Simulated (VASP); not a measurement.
Crystal: NaCl3.

```
Cl Na
1.0
     5.52700    0.00000    0.00000
     0.00000    5.52700    0.00000
     0.00000    0.00000    5.52700
Cl Na
6 2
Direct
  0.25000 0.50000 0.00000
  0.00000 0.75000 0.50000
  0.50000 0.00000 0.25000
  0.75000 0.50000 0.00000
  0.00000 0.25000 0.50000
  0.50000 0.00000 0.75000
  0.00000 0.00000 0.00000
  0.50000 0.50000 0.50000
```

The cell comes from a database or a generator and needn't be the stable form of this composition.

| Property | Result |
| --- | --- |
| Program | VASP 6.6.1 |
| Task | single point |
| Functional | PBE |
| Potentials or basis | VASP PAW PBE potentials, release 64 (Cl, Na_pv) |
| Cutoff | 520 eV |
| k mesh | 5 × 5 × 5 |
| Occupations | fermi-dirac, width 0.05 eV |
| Spin | no spin polarisation |

On this cell: pressure 0.0 GPa; largest force zero by symmetry; band gap on the k mesh none (metal or under the smearing width).

The same run follows on a disturbed copy (atoms moved at random, drawn with an rms of 0.05 Å):

```
Cl Na
1.0
     5.52700    0.00000    0.00000
     0.00000    5.52700    0.00000
     0.00000    0.00000    5.52700
Cl Na
6 2
Direct
  0.24289 0.50669 0.00092
  0.99122 0.74600 0.49917
  0.50227 0.00380 0.24993
  0.75448 0.50296 0.00639
  0.99726 0.24696 0.49867
  0.50126 0.00013 0.75208
  0.00046 0.00069 0.99553
  0.49666 0.49588 0.50174
```

Problem. What does the disturbed cell give?

Solution. The energy (extrapolated to zero smearing) moves by +1.1 meV/atom; pressure 0.0 GPa; largest force 0.127 eV/Å; band gap on the k mesh none (metal or under the smearing width).

Forces in eV/Å, atoms in the order of the input:
```
Cl   0.026 -0.066  0.009
Cl   0.118  0.033  0.034
Cl  -0.079 -0.029 -0.010
Cl  -0.029 -0.013 -0.103
Cl   0.020  0.003  0.044
Cl  -0.050  0.041  0.009
Na   0.004  0.013  0.011
Na  -0.009  0.018  0.005
```

Stress tensor (GPa, compression positive):
```
 0.02 -0.02  0.05
-0.02 -0.08 -0.03
 0.05 -0.03  0.08
```

Run times: of two timed runs behind this (PBE single point; inputs of 8 atoms), the shorter needed 38 s of wall time and the longer 3.1 min, on one MPI rank of Intel Xeon 6975P-C (Granite Rapids). Launch command: `mpirun -np 1 vasp_std > vasp.out`. The hosts were shared, so the times are rough.
